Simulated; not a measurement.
The elements of this relaxed crystal are hidden behind letters.

```
lattice vectors (Å)
   3.1722    0.0000    0.0000
  -1.5861    2.7472    0.0000
   0.0000    0.0000    5.1428
fractional positions
X 0.0000 0.0000 0.9993
Z 0.6667 0.3333 0.4972
Q 0.6667 0.3333 0.1117
Q 0.0000 0.0000 0.6282
```

Level of theory: DFT PBE, scalar-relativistic, plane waves, PAW. Cutoff 420 eV, Γ-centred 12×12×6 mesh (4-atom cell), Gaussian smearing of 0.02 eV, no spin polarisation.

| Item | Value |
| --- | --- |
| Space group | P3m1 (No. 156) |
| Conventional cell | a = 3.172 Å, c = 5.143 Å |
| Volume per atom | 11.20 Å³ |
| Density | 4.62 g/cm³ |
| Formation energy | −0.896 eV/atom |
| Gap on the 12×12×6 mesh of the 4-atom cell | 2.69 eV |

Energies are uncorrected and count from the elements' standard states at the same level.

Task: X is a p-block element of period 3, Z is a p-block element of period 4 and Q is a p-block element of period 2. Which elements are they?

Result: X = Al, Z = Ga, Q = N, so the formula is AlGaN2. Density times volume gives a mean mass of 4.62 × 11.20/1.6605 = 31.2 u per atom, and this set has 31.2 u. Al is surrounded by 4 N at 1.91–1.92 Å; Ga has 4 N at 1.95–1.98 Å; N on its first site is surrounded by 3 Al at 1.92 Å and 1 Ga at 1.98 Å; 1 more site not described. Other sets within the hints have nearly the same mass, so mass alone doesn't settle it; this one was computed.

Kohn–Sham gaps at this level usually fall short of measured ones. A structure relaxed within its symmetry needn't be a true minimum.

Wall time of the runs with 4 atoms in the input, where recorded: PBE single point, 1.1 s; PBE cell relaxation (2 runs), 4.6 to 15 s each. They ran on one thread of Intel Xeon 6975P-C (Granite Rapids). Launch command: `dft run input.yaml --threads 1 --pin off --max-ram 2560MiB --backend cpu --events-out ev --progress --plain --runs-dir out`. The times give a sense of scale, and aren't a controlled comparison. The hosts were shared, and the program was a development build.
